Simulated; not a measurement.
## Time and memory for Ge3N4

```yaml
crystal:
  lattice:
    - [8.2233710353, 0.0, 0.0]
    - [-4.1116855176, 7.1216482213, 0.0]
    - [0.0, 0.0, 5.94597379]
  atoms:
    - { symbol: Ge, position: [0.16762055, 0.25336992, 0.02372279] }
    - { symbol: Ge, position: [0.48860189, 0.57098709, 0.72691243] }
    - { symbol: Ge, position: [0.25336992, 0.16762055, 0.52372279] }
    - { symbol: Ge, position: [0.0823852, 0.51139811, 0.72691243] }
    - { symbol: Ge, position: [0.9176148, 0.42901291, 0.22691243] }
    - { symbol: Ge, position: [0.83237945, 0.08574937, 0.52372279] }
    - { symbol: Ge, position: [0.74663008, 0.91425063, 0.02372279] }
    - { symbol: Ge, position: [0.51139811, 0.0823852, 0.22691243] }
    - { symbol: Ge, position: [0.42901291, 0.9176148, 0.72691243] }
    - { symbol: Ge, position: [0.91425063, 0.74663008, 0.52372279] }
    - { symbol: Ge, position: [0.57098709, 0.48860189, 0.22691243] }
    - { symbol: Ge, position: [0.08574937, 0.83237945, 0.02372279] }
    - { symbol: "N", position: [0.68012396, 0.99682475, 0.77015335] }
    - { symbol: "N", position: [0.00317525, 0.68329921, 0.77015335] }
    - { symbol: "N", position: [0.61162608, 0.656436, 0.99923872] }
    - { symbol: "N", position: [0.04480992, 0.38837392, 0.99923872] }
    - { symbol: "N", position: [0.31987604, 0.31670079, 0.27015335] }
    - { symbol: "N", position: [0.95519008, 0.343564, 0.49923872] }
    - { symbol: "N", position: [0.68329921, 0.00317525, 0.27015335] }
    - { symbol: "N", position: [0.0, 0.0, 0.02443343] }
    - { symbol: "N", position: [0.343564, 0.95519008, 0.99923872] }
    - { symbol: "N", position: [0.31670079, 0.31987604, 0.77015335] }
    - { symbol: "N", position: [0.99682475, 0.68012396, 0.27015335] }
    - { symbol: "N", position: [0.656436, 0.61162608, 0.49923872] }
    - { symbol: "N", position: [0.0, 0.0, 0.52443343] }
    - { symbol: "N", position: [0.6666666667, 0.3333333333, 0.16549071] }
    - { symbol: "N", position: [0.38837392, 0.04480992, 0.49923872] }
    - { symbol: "N", position: [0.3333333333, 0.6666666667, 0.66549071] }
kpoints:
  mp_grid: { grid: [4, 4, 5] }
scf:
  occupations: { method: fermi_dirac, width: 0.02 }
hamiltonian:
  xc: r2scan
  pseudopotentials: { kind: paw }
output:
  forces: true
  stress: true
  populations: true
  efg:
    quadrupole_moments_barn: { Ge: -0.196, "N": 0.02044 }
    contact_densities: true
```

```sh
dft run input.yaml --threads 1 --pin off --max-ram 2560MiB --backend cpu --events-out ev --progress --plain --runs-dir out
```

It runs on 1 thread of Intel Xeon Platinum 8259CL CPU @ 2.50GHz (Skylake/Cascade Lake) (x86_64; 4 cores open to the job, memory cap 2.5 GiB, no GPU), a shared host with a load of 0.7 a core.

(1) How much time and memory should be set aside?

Answers

(1) About 2.9 min of wall time (2.9 min of CPU time) and 1.6 GiB. The run holds 248 valence electrons in 152 bands, about 8763 plane waves a k-point and 14 irreducible k-points, and took 8 SCF iterations. Times on a shared host vary by tens of per cent.
